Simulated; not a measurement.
**LiSbWO6, one structure, two calculations**

Cell: an entry of the Crystallography Open Database (COD) whose atoms were relaxed with PBE, the cell held.

Space group Pbcn (No. 60); a = 4.6664, b = 17.4435, c = 4.9941 Å.

| site | Wyckoff | site symmetry | x | y | z |
| --- | --- | --- | --- | --- | --- |
| Li | 4c | .2. | 0.0000 | 0.0504 | 0.2500 |
| Sb | 4c | .2. | 0.0000 | 0.7178 | 0.2500 |
| W | 4c | .2. | 0.0000 | 0.3999 | 0.2500 |
| O13 | 8d | 1 | 0.2101 | 0.3660 | 0.5588 |
| O21 | 8d | 1 | 0.2454 | 0.0400 | 0.6030 |
| O29 | 8d | 1 | 0.2557 | 0.2051 | 0.5787 |

One atom of each set is listed.

First run. Computed with an electronic-structure code: DFT, PBE, plane waves and PAW, scalar-relativistic, 420 eV cutoff, Γ-centred 5×2×5 k-points, Fermi–Dirac smearing 0.02 eV.

```
site  V_zz (10²¹ V/m²)     η
  Sb              4.39  0.93
   W              24.0  0.37
 O13              7.37  0.99
 O21              1.58  0.35
 O29            -11.25  0.88
```

Second run. The same atoms and settings, except that the functional is r2SCAN and the cutoff is 500 eV.

Question: Given the first result, estimate the second.

Answer: 

| site | V_zz | η | change of V_zz |
| --- | --- | --- | --- |
| Sb | 4.62 | 0.86 | +0.23 |
| W | 24.6 | 0.46 | +0.64 |
| O13 | -7.51 | 0.99 | – |
| O21 | 1.49 | 0.47 | -0.09 |
| O29 | -11.23 | 0.90 | +0.02 |

The largest change of V_zz along a kept axis is on W, from 24.0 to 24.6. In per cent, |V_zz| changes by +5 on Sb, +3 on W, -6 to 0 on O (all sites that start above 0.5, bar those whose gradient vanishes or changes sign or whose main axis turns by over 40°). On O13 the largest principal value lies along another axis in the second run, so the two V_zz can't be compared directly. Sites with |V_zz| of 0.02 or less aren't listed.

Without spin–orbit coupling the gradients at and beside W can be off by some per cent, at some sites by more. With these PAW files V_zz is typically within 2 to 3 % of all-electron values, but misses above 10 % occur on Sb.
For the first run: At this cell the principal stresses reach 5 GPa in size with PBE, which can matter for small gradients.
For the second run: The largest force is 0.6 eV/Å, so the atoms aren't at the calculated equilibrium and relaxing them would move these values.

Timing: of two timed runs behind this (inputs of 36 atoms), the shorter needed 4.2 min of wall time and the longer 7.1 min, on one thread of Arm Neoverse V2. Launch command: `dft run input.yaml --threads 1 --pin off --max-ram 3072MiB --backend cpu --events-out ev --progress --plain --runs-dir out`. The hosts were shared, and the program was a development build.
